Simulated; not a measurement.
All cells below were computed with r2SCAN (plane-wave PAW, no spin polarisation, atoms fixed as given).

Question: Rank them by the largest force on an atom, smallest first.
A.
Cs2NaInF6 (500 eV, 5×5×5 mesh on the cell that ran, as a rule the primitive one, fermi-dirac 0.1 eV)
Space group Fm-3m (No. 225). a = 8.902 Å, b = 8.902 Å, c = 8.902 Å, α = 90.00°, β = 90.00°, γ = 90.00°
```tsv
atom	site	symmetry	x	y	z
Cs	8c	-43m	0.2500	0.7500	0.7500
In	4a	m-3m	0.0000	0.0000	0.0000
Na	4b	m-3m	0.5000	0.0000	0.0000
F	24e	4m.m	0.2290	0.0000	0.0000
```
B.
LaSF (500 eV, 4×5×3 mesh on the cell that ran, as a rule the primitive one, fermi-dirac 0.1 eV)
```
CELL_PARAMETERS angstrom
4.12917 0.00445 -0.04431
0.00445 3.98691 -0.06382
-0.07675 -0.11053 7.24150
ATOMIC_POSITIONS crystal
La 0.22859 0.22917 0.23937
La 0.74787 0.73961 0.77410
S 0.26060 0.25537 0.66159
S 0.75890 0.73787 0.33503
F 0.73889 0.25655 0.99858
F 0.24138 0.76410 0.00114
```
C.
BiIO (500 eV, 7×7×3 mesh on the cell that ran, as a rule the primitive one, methfessel-paxton 0.0191 eV)
Space group P4/nmm:1 (No. 129). a = 3.951 Å, b = 3.951 Å, c = 9.052 Å, α = 90.00°, β = 90.00°, γ = 90.00°
```csv
atom,site,symmetry,x,y,z
Bi,2c,4mm,0.0000,0.5000,0.1320
O,2a,-4m2,0.0000,0.0000,0.0000
I,2c,4mm,0.0000,0.5000,0.6680
```

Answer: C (0.49 eV/Å), B (0.82 eV/Å), A (0.98 eV/Å).

Origins: BiIO, a database entry at a rescaled volume; LaSF, a known structure type with other elements, at an estimated volume; Cs2NaInF6, a database entry at a rescaled volume.

Cost: 3 timed runs behind this (inputs of 6 to 10 atoms) took 29 to 93 s of wall time each, on one thread (processor not recorded). The program was a development build.
